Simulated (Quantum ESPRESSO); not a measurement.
# YbO (Fm-3m) in Quantum ESPRESSO: reference runs, part 2 of 2

Quantum ESPRESSO 7.5.

## 3. Single point, PBE, collinear spin, ferromagnetic start (atoms moved at random, drawn with an rms of 0.05 Å)

Input file pw.in:

```
&CONTROL
  calculation = 'scf'
  prefix = 'pwscf'
  outdir = './tmp'
  pseudo_dir = './pseudo'
  tprnfor = .true.
  tstress = .true.
  disk_io = 'nowf'
/
&SYSTEM
  ibrav = 0
  nat = 2
  ntyp = 2
  ecutwfc = 55
  ecutrho = 440
  nbnd = 25
  occupations = 'smearing'
  smearing = 'fd'
  degauss = 0.00367493
  nspin = 2
  starting_magnetization(1) = 0.0417
  starting_magnetization(2) = 0
/
&ELECTRONS
  conv_thr = 4d-10
  electron_maxstep = 120
  mixing_beta = 0.3
/
ATOMIC_SPECIES
Yb   173.0540 Yb.paw.z_24.atompaw.wentzcovitch.v1.2.upf
O     15.9990 O.pbe-n-kjpaw_psl.0.1.UPF
CELL_PARAMETERS angstrom
   0.0000000000    2.4300000000    2.4300000000
   2.4300000000    0.0000000000    2.4300000000
   2.4300000000    2.4300000000    0.0000000000
ATOMIC_POSITIONS crystal
Yb    -0.0090510000    0.0225570000   -0.0063260000
O      0.5256690000    0.4942960000    0.4892580000
K_POINTS automatic
9 9 9 0 0 0
```

Potentials or basis: SSSP 1.3 efficiency PBE.

The run is started by

```bash
> OMP_NUM_THREADS=1 pw.x -in pw.in > pw.out
```

pw.out:

```text
This program is part of the open-source Quantum ESPRESSO suite
     for quantum simulation of materials; please cite
         "P. Giannozzi et al., J. Phys.:Condens. Matter 21 395502 (2009);
         "P. Giannozzi et al., J. Phys.:Condens. Matter 29 465901 (2017);
         "P. Giannozzi et al., J. Chem. Phys. 152 154105 (2020);
     in publications or presentations arising from this work. More details at

     file Yb.paw.z_24.atompaw.wentzcovitch.v1.2.upf: wavefunction(s)  6S 0P 5D 0D 4F 0F renormalized
     file O.pbe-n-kjpaw_psl.0.1.UPF: wavefunction(s)  2P renormalized

     G-vector sticks info
     --------------------
     sticks:   dense  smooth     PW     G-vecs:    dense   smooth      PW
     Sum        1285     649    199                30395    10777    1837

     Using Slab Decomposition

     bravais-lattice index     =            0
     lattice parameter (alat)  =       6.4941  a.u.
     unit-cell volume          =     193.6624 (a.u.)^3
     number of atoms/cell      =            2
     number of atomic types    =            2
     number of electrons       =        30.00
     number of Kohn-Sham states=           25
     kinetic-energy cutoff     =      55.0000  Ry
     charge density cutoff     =     440.0000  Ry
     scf convergence threshold =      4.0E-10
     mixing beta               =       0.3000
     number of iterations used =            8  plain     mixing
     Exchange-correlation= SLA  PW   PBX  PBC
                           (   1   4   3   4   0   0   0)

     celldm(1)=   6.494117  celldm(2)=   0.000000  celldm(3)=   0.000000
     celldm(4)=   0.000000  celldm(5)=   0.000000  celldm(6)=   0.000000

     crystal axes: (cart. coord. in units of alat)
               a(1) = (   0.000000   0.707107   0.707107 )
               a(2) = (   0.707107   0.000000   0.707107 )
               a(3) = (   0.707107   0.707107   0.000000 )

     reciprocal axes: (cart. coord. in units 2 pi/alat)
               b(1) = ( -0.707107  0.707107  0.707107 )
               b(2) = (  0.707107 -0.707107  0.707107 )
               b(3) = (  0.707107  0.707107 -0.707107 )

     PseudoPot. # 1 for Yb read from file:
     Yb.paw.z_24.atompaw.wentzcovitch.v1.2.upf
     Pseudo is Projector augmented-wave + core cor, Zval = 24.0
     Generated using ATOMPAW code
     Shape of augmentation charge: BESSEL
     Using radial grid of 1117 points,  8 beta functions with:
                l(1) =   0
                l(2) =   0
                l(3) =   1
                l(4) =   1
                l(5) =   2
                l(6) =   2
                l(7) =   3
                l(8) =   3
     Q(r) pseudized with 0 coefficients

     PseudoPot. # 2 for O  read from file:
     O.pbe-n-kjpaw_psl.0.1.UPF
     Pseudo is Projector augmented-wave + core cor, Zval =  6.0
     Generated using "atomic" code by A. Dal Corso  v.5.0.99 svn rev. 10869
     Shape of augmentation charge: BESSEL
     Using radial grid of 1095 points,  4 beta functions with:
                l(1) =   0
                l(2) =   0
                l(3) =   1
                l(4) =   1
     Q(r) pseudized with 0 coefficients

     atomic species   valence    mass     pseudopotential
     Yb               24.00   173.05400     Yb( 1.00)
     O                 6.00    15.99900     O ( 1.00)

     Starting magnetic structure
     atomic species   magnetization
     Yb              0.042
     O               0.000

     No symmetry found

   Cartesian axes

     site n.     atom                  positions (alat units)
         1        Yb     tau(   1) = (   0.0114771  -0.0108732   0.0095502  )
         2        O      tau(   2) = (   0.6954777   0.7176618   0.7212242  )

     number of k points=   365  Fermi-Dirac smearing, width (Ry)=  0.0037

     Number of k-points >= 100: set verbosity='high' to print them.

     Dense  grid:    30395 G-vectors     FFT dimensions: (  45,  45,  45)

     Smooth grid:    10777 G-vectors     FFT dimensions: (  32,  32,  32)

     Generating pointlists ...
     new r_m :   0.2823 (alat units)  1.8333 (a.u.) for type    1
     new r_m :   0.2823 (alat units)  1.8333 (a.u.) for type    2

     Initial potential from superposition of free atoms

     starting charge      29.9960, renormalised to      30.0000
     Starting wfcs are   36 randomized atomic wfcs

     Self-consistent Calculation

     iteration #  1     ecut=    55.00 Ry     beta= 0.30
     Davidson diagonalization with overlap
     ethr =  1.00E-02,  avg # of iterations =  7.7

     total energy              =   -1052.86347800 Ry
     estimated scf accuracy    <       0.55348425 Ry
[... 71 lines left out ...]
     total magnetization       =     0.02 Bohr mag/cell
     absolute magnetization    =     0.04 Bohr mag/cell

     iteration #  9     ecut=    55.00 Ry     beta= 0.30
     Davidson diagonalization with overlap
     c_bands:  1 eigenvalues not converged
     c_bands:  1 eigenvalues not converged
     c_bands:  1 eigenvalues not converged
     ethr =  7.81E-07,  avg # of iterations =  5.2

     total energy              =   -1053.04230708 Ry
     estimated scf accuracy    <       0.00023955 Ry

     total magnetization       =     0.02 Bohr mag/cell
     absolute magnetization    =     0.04 Bohr mag/cell
[... 111 lines left out ...]
     iteration # 21     ecut=    55.00 Ry     beta= 0.30
     Davidson diagonalization with overlap
     ethr =  6.59E-12,  avg # of iterations =  2.0

     Magnetic moment per site  (integrated on atomic sphere of radius R)
     atom   1 (R=0.282)  charge= 20.7419  magn= -0.0000
     atom   2 (R=0.282)  charge=  6.1804  magn=  0.0000

     End of self-consistent calculation

     Number of k-points >= 100: set verbosity='high' to print the bands.

     the Fermi energy is    17.5557 ev

!    total energy              =   -1053.04226599 Ry
     total all-electron energy =     -1161.889158 Ry
     estimated scf accuracy    <          7.8E-11 Ry
     smearing contrib. (-TS)   =      -0.00091017 Ry
     internal energy E=F+TS    =   -1053.04135582 Ry

     The total energy is F=E-TS. E is the sum of the following terms:
     one-electron contribution =    -323.20844267 Ry
     hartree contribution      =     151.63706631 Ry
     xc contribution           =     -45.97066894 Ry
     ewald contribution        =    -339.56167295 Ry
     one-center paw contrib.   =    -495.93763757 Ry

     total magnetization       =    -0.00 Bohr mag/cell
     absolute magnetization    =     0.00 Bohr mag/cell

     convergence has been achieved in  21 iterations

     Forces acting on atoms (cartesian axes, Ry/au):

     atom    1 type  1   force =    -0.00963520    0.00888452    0.00183067
     atom    2 type  2   force =     0.00963520   -0.00888452   -0.00183067

     Total force =     0.018715     Total SCF correction =     0.000020

     Computing stress (Cartesian axis) and pressure

          total   stress  (Ry/bohr**3)                   (kbar)     P=      -26.27
  -0.00015491   0.00000120   0.00000027          -22.79        0.18        0.04
   0.00000120  -0.00016399  -0.00000026            0.18      -24.12       -0.04
   0.00000027  -0.00000026  -0.00021693            0.04       -0.04      -31.91

=------------------------------------------------------------------------------=
   JOB DONE.
=------------------------------------------------------------------------------=
```

Run time: 12 min. Hardware: 1 thread of Arm Neoverse V1, shared host; peak memory 0.7 GiB.

What came out:

```
Free energy                                           : -14327.3699 eV
Pressure                                              : -2.6 GPa
Largest force                                         : 0.340 eV/Å
Band gap on the k mesh                                : none (metal or under the smearing width)
Net moment                                            : 0.00 μB per cell
Absolute moment                                       : 0.00 μB per cell
Valence electrons inside the program's atomic spheres : Yb 20.74; O 6.18
```

Forces in eV/Å, atoms in the order of the input:
```
Yb  -0.248  0.228  0.047
O    0.248 -0.228 -0.047
```

Stress tensor (GPa, compression positive):
```
-2.28  0.02  0.00
 0.02 -2.41  0.00
 0.00  0.00 -3.19
```

Caveat: spin-orbit coupling is left out, which moves the levels of the heavy elements; without U or exact exchange the f levels are misplaced, which can shift volumes. The state reached can hang on the start; a lower one may exist.
